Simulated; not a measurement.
**Field gradients at the nuclei in NaLiTi3O7**

The cell is a Materials Project structure (computed, not necessarily an observed phase).

Space group Fmmm (No. 69); a = 5.7704, b = 11.3354, c = 16.6403 Å.

```
site  Wyckoff  site symmetry       x       y       z
  Na       8h            m2m  0.5000  0.6307  0.5000
  Li       8i            mm2  0.5000  0.5000  0.6835
 Ti5       8f            222  0.7500  0.7500  0.7500
 Ti7      16m            m..  0.5000  0.8730  0.6089
 O11      16m            m..  0.5000  0.6339  0.7640
 O15      16j            ..2  0.7500  0.7500  0.6317
 O19      16n            .m.  0.2238  0.5000  0.6059
 O23       8h            m2m  0.5000  0.8342  0.5000
```

One atom of each set is listed; the run and its k-mesh use a cell of 24 atoms with edges of 10.07, 8.81, 6.36 Å.

The numbers come from a DFT calculation (r2SCAN, plane waves and PAW, scalar-relativistic, 500 eV cutoff, Γ-centred 4×4×4 k-points, Fermi–Dirac smearing 0.02 eV).

V_zz is the principal component of the electric field gradient with the largest magnitude, η = (V_xx − V_yy)/V_zz and C_Q = eQV_zz/h.

23Na: I = 3/2, Q = 104.0 mb; ⁶Li: I = 1, Q = -0.8080 mb; ⁴⁷Ti: I = 5/2, Q = 302.0 mb; 17O: I = 5/2, Q = -25.58 mb. Quadrupole moments are those of Pyykkö's year-2017 table.

(1) Give the quadrupolar parameters of the distinct sites.

Answers

(1) 

```csv
site,atoms,first shell,V_zz (10²¹ V/m²),η,C_Q (MHz)
Na,2,1 O at 2.31 Å; also 10 O at 2.80–2.95 Å,-0.66,0.19,-1.66
Li,2,4 O at 2.02–2.05 Å; also 4 O at 3.29 Å,-0.085,0.73,0.002
Ti5,2,6 O at 1.97 Å,1.60,0.08,11.7
Ti7,4,6 O at 1.86–2.12 Å,-1.40,0.45,-10.2
O11,4,"3 Ti at 1.97–2.12 Å, 1 Li at 2.02 Å",-0.44,0.40,0.274
O15,4,"3 Ti at 1.97–2.04 Å; also 2 Na at 2.95 Å, 2 Li at 3.29 Å",1.85,0.08,-1.15
O19,4,"2 Ti at 1.94 Å, 1 Li at 2.05 Å; also 2 Na at 2.80 Å",-1.20,0.86,0.742
O23,2,"2 Ti at 1.86 Å, 1 Na at 2.31 Å; also 2 Na at 2.91 Å",-2.02,0.98,1.25
```

At Na V_zz points along its bond to O (within 1°).

At this cell the r2SCAN pressure is -6 GPa, so with r2SCAN the cell would shrink if it were relaxed. The entry's cell may itself be off. The largest force is 0.4 eV/Å, so the atoms aren't at the calculated equilibrium and relaxing them would move these values. With these PAW files V_zz is typically within 2 to 3 % of all-electron values, but misses above 10 % occur on Li. Where η is near 1 the sign of V_zz means little.

Hardware: 1 thread of AMD EPYC 9R45 (Zen 5) (x86_64; 90 cores open to the job, memory cap 2.5 GiB, no GPU), a shared host with a load of 0.5 a core. Wall time 70 s, CPU time 70 s, peak memory 2.1 GiB.
